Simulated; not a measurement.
**Mg3ZnO4: the band gap up the ladder of functionals**

The task here is to estimate one member of a computed series from the others.

The runs shown are made with an electronic-structure code. PAW datasets, plane waves. The values are computed, spin-unpolarised, and not measurements.

**The system as given**

The cell was relaxed beforehand with r2SCAN.

It is trigonal, R-3m (No. 166); a = 2.986 Å, c = 29.206 Å in the conventional setting, 9.40 Å³ an atom. Near Mg stand 6 O at 2.09–2.11 Å; near Mg stand 6 O at 2.11 Å; near Zn stand 6 O at 2.13 Å; near O stand 6 Mg at 2.11 Å; near O stand 3 Mg at 2.09 Å and 3 Zn at 2.13 Å.

As a file:

```xyz
8
Lattice="1.4932 0.8621 9.7354 -1.4932 0.8621 9.7354 0.0000 -1.7242 9.7354" Properties=species:S:1:pos:R:3 pbc="T T T"
Mg    0.0000    0.0000   21.9138
Mg    0.0000    0.0000   14.6031
Mg    0.0000    0.0000    7.2924
Zn    0.0000    0.0000    0.0000
O     0.0000    0.0000   25.5502
O     0.0000    0.0000   18.2147
O     0.0000    0.0000   10.9916
O     0.0000    0.0000    3.6560
```

The first run:

The input, input.yaml:

```yaml
crystal:
  lattice:
    - [1.4932348128, 0.8621195211, 9.7354136496]
    - [-1.4932348128, 0.8621195211, 9.7354136496]
    - [0.0, -1.7242390422, 9.7354136496]
  atoms:
    - { symbol: Mg, position: [0.7503125649, 0.7503125649, 0.7503125649] }
    - { symbol: Mg, position: [0.5, 0.5, 0.5] }
    - { symbol: Mg, position: [0.2496874351, 0.2496874351, 0.2496874351] }
    - { symbol: Zn, position: [0.0, 0.0, 0.0] }
    - { symbol: O, position: [0.8748201009, 0.8748201009, 0.8748201009] }
    - { symbol: O, position: [0.623656285, 0.623656285, 0.623656285] }
    - { symbol: O, position: [0.376343715, 0.376343715, 0.376343715] }
    - { symbol: O, position: [0.1251798991, 0.1251798991, 0.1251798991] }
kpoints:
  mp_grid: { grid: [10, 10, 10] }
  band_path:
    path:
      - [[0.0, 0.0, 0.0], [0.5, 0.5, 0.5], [0.8281053417366, 0.1718946582634, 0.5]]
      - [[0.5, -0.1718946582634, 0.1718946582634], [0.5, -2.265369016124e-16, -2.836449614509e-16], [0.0, 0.0, 0.0], [0.3359473291317, -0.3359473291317, -3.239864185737e-34]]
      - [[0.6640526708683, 5.543770051884e-17, 0.3359473291317], [0.5, 3.215215021528e-16, 0.5], [0.0, 0.0, 0.0]]
    npoints: 10
hamiltonian:
  xc: pbe
scf:
  occupations: { method: fermi_dirac, width: 0.02 }
  n_extra_bands: 6
output:
  forces: true
  stress: true
  eigenvalues: true
```

Run with:

```
$ dft run input.yaml --threads 4 --pin off --max-ram 6451MiB --backend cpu --events-out ev --progress --plain --runs-dir out
```

Among the steps run: PBE band path; r2SCAN at the same geometry; HSE06 at the same geometry; PBE0 at the same geometry.

One table of the session follows, with a row left open; its other results are not shown here.

```
 level  gap (eV)
   PBE         ?
r2SCAN      4.12
 HSE06      5.19
  PBE0      5.93
```

Estimate the missing values for PBE.

**Answer.** gap (eV): 3.39. In the column «gap (eV)» it is the lowest.

Meshes: PBE 10×10×10, r2SCAN 10×10×10, HSE06 6×6×6, PBE0 6×6×6

What this shows: PBE gives the least gap, 3.39 eV, and PBE0 the largest, 5.93 eV. Against HSE06, PBE is short by 1.80 eV, at 65 % of it, and r2SCAN 79 %. PBE0 lies 0.73 eV above HSE06, which differs from it by screening the long-range exchange.

Caveats from the session: Warnings in the runs' records: stress scf threshold loose, stress exchange threshold loose.

Wall-clock times with 8 atoms in the input: PBE band structure, 15 s; r2SCAN single point, 27 s; PBE0 single point, 8.3 min; HSE06 single point, 8.7 min. They ran on 4 threads of AMD EPYC (Zen 3). This isn't a like-for-like benchmark. The hosts were shared, and the program was a development build.
